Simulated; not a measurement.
Crystal: BaCd2As2.

```xyz
5
Lattice="4.5605 0.0000 0.0000 -2.2802 3.9495 0.0000 0.0000 0.0000 7.7563" Properties=species:S:1:pos:R:3 pbc="T T T"
Ba    0.0000    0.0000    0.0000
Cd    0.0000    2.6330    4.8787
Cd    2.2802    1.3165    2.8776
As    0.0000    2.6330    2.0542
As    2.2802    1.3165    5.7021
```

The cell is a database's computed one.

Base run:

| Quantity | Value |
| --- | --- |
| Program | unnamed code |
| Functional | PBEsol |
| Potentials or basis | built-in PAW |
| Cutoff | 420 eV (not typed: the program's choice for these potentials) |
| k mesh | 7 × 7 × 4 |
| Occupations | fermi-dirac, width 0.05 eV |
| Spin | no spin polarisation |

Its results: band gap on the k mesh 0.14 eV, direct; pressure -2.2 GPa; largest force 0.026 eV/Å.

The run is repeated on the same cell with these changes: spin from no spin polarisation to spin-orbit coupling, no magnetisation; potential files from those of the base run to others of the same set. What comes out?

Band gap on the k mesh 0.04 eV, direct; pressure -2.2 GPa; largest force 0.021 eV/Å.

Spin-orbit coupling splits the band edges, which narrows the gap.

Caveats: the PAW data sets come from PBE, with cores solved anew for the run's functional, which leaves a small shift of forces and pressure; spin-orbit coupling is left out, which moves the levels of the heavy elements (some runs).

Wall times with 5 atoms in the input: PBEsol band structure, 7.3 s; PBEsol band structure with spin-orbit coupling, 57 s. They ran on 2 threads of AMD EPYC 9R45 (Zen 5). Launch command: `dft run input.yaml --threads 2 --pin off --max-ram 5632MiB --backend cpu --events-out ev --progress --plain --runs-dir out`. This isn't a like-for-like benchmark. The hosts were shared, so the times are rough. The program was a development build.
